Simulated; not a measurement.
InAs: relaxation of cell and atoms with RPBE+D4

InAs:

```
In As
1.0
     4.31140    0.00000    0.00000
    -2.15570    3.73378    0.00000
     0.00000    0.00000    7.08879
In As
2 2
Direct
  0.33333 0.66667 0.00059
  0.66667 0.33333 0.50059
  0.33333 0.66667 0.37491
  0.66667 0.33333 0.87491
```

Measurements of this composition are mostly on another form, of space group No. 216.

| Item | Value |
| --- | --- |
| Program | unnamed code |
| Task | relaxation of cell and atoms |
| Functional | RPBE |
| Dispersion | D4 |
| Potentials or basis | built-in PAW |
| Cutoff | 420 eV (not typed: the program's choice for these potentials) |
| k mesh | 7 × 7 × 4 |
| Occupations | fermi-dirac, width 0.05 eV |
| Spin | no spin polarisation |

```yaml
Relaxed_volume: 28.43 Å³/atom
Relaxed_cell: a = 4.307 Å, b = 4.307 Å, c = 7.079 Å, α = 90.00°, β = 90.00°, γ = 120.00°
Space_group_after_relaxing_to_0.05_Å: P6_3mc (No. 186)
Energy_gained_by_relaxing: 0.1 meV/atom
Ionic_steps: 4
Pressure_after_relaxing: 0.0 GPa
```

Step by step:
| step | energy change (eV) | largest force (eV/Å) | volume (Å³) |
| --- | --- | --- | --- |
| 1 | 0.0000 | 0.0121 | 114.11 |
| 2 | -0.0003 | 0.0072 | 113.55 |
| 3 | -0.0003 | 0.0001 | 113.72 |
| 4 | -0.0002 | 0.0001 | 113.72 |

Final structure:
```xyz
4
Lattice="4.3070 0.0000 0.0000 -2.1535 3.7300 0.0000 0.0000 0.0000 7.0790" Properties=species:S:1:pos:R:3 pbc="T T T"
In    0.0000    2.4866    0.0048
In    2.1535    1.2433    3.5443
As    0.0000    2.4866    2.6533
As    2.1535    1.2433    6.1928
```

Wall time 15 s on 2 threads of Arm Neoverse V1, on a shared host, peak memory 0.39 GiB.

Caveat: the plane-wave basis is chosen anew once the cell has moved, so the energies of steps on either side of that aren't comparable; the PAW data sets come from PBE, with cores solved anew for the run's functional, which leaves a small shift of forces and pressure.
